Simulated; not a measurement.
**Sn2Ir under changes of volume**

One of the cells (21.217 Å³/atom); the others are scaled copies at fixed shape and fractional positions:

```xyz
3
Lattice="0.0000 3.1690 3.1690 3.1690 0.0000 3.1690 3.1690 3.1690 0.0000" Properties=species:S:1:pos:R:3 pbc="T T T"
Ir    0.0000    0.0000    0.0000
Sn    4.7535    4.7535    4.7535
Sn    1.5845    1.5845    1.5845
```

| Property | Result |
| --- | --- |
| Program | unnamed code |
| Functional | r2SCAN |
| Potentials or basis | all-electron LAPW, scalar-relativistic |
| Cutoff | 252 eV (chosen from the basis error) |
| Basis error allowed | 0.002 eV/atom |
| k mesh | 7 × 7 × 7 |
| Occupations | fermi-dirac, width 0.05 eV |
| Spin | no spin polarisation |

```csv
volume (Å³/atom),energy over the lowest point (meV/atom),pressure (GPa)
19.944,?,?
20.368,24.98,8.0
20.792,8.41,4.6
21.217,0.39,1.6
21.641,0.00,-1.1
22.065,6.34,-3.5
22.490,18.55,-5.5
```

Problem. What does the run at 19.944 Å³/atom give?

Solution. Energy over the lowest point 51.18 meV/atom; pressure 11.8 GPa.

Worked out: A Birch-Murnaghan fit of order 3 (a polynomial in V^(-2/3)) to the other rows has its minimum at 21.45 Å³/atom with B0 = V·E''(V) = 135 GPa and B' = 5.4. It gives 51.33 meV/atom at 19.944 Å³/atom, against the run's 51.18, and -dE/dV = 12.0 GPa, against 11.8.

Energies are extrapolated to zero smearing.

Timing: 7 timed runs behind this (r2SCAN single point; inputs of 3 atoms) took 9.8 to 12 s of wall time each (median 11 s), on 2 threads of Arm Neoverse V2. Launch command: `dft run input.yaml --threads 2 --pin off --max-ram 6144MiB --backend cpu --events-out ev --progress --plain --runs-dir out`. The hosts were shared, so the times are rough. The program was a development build.
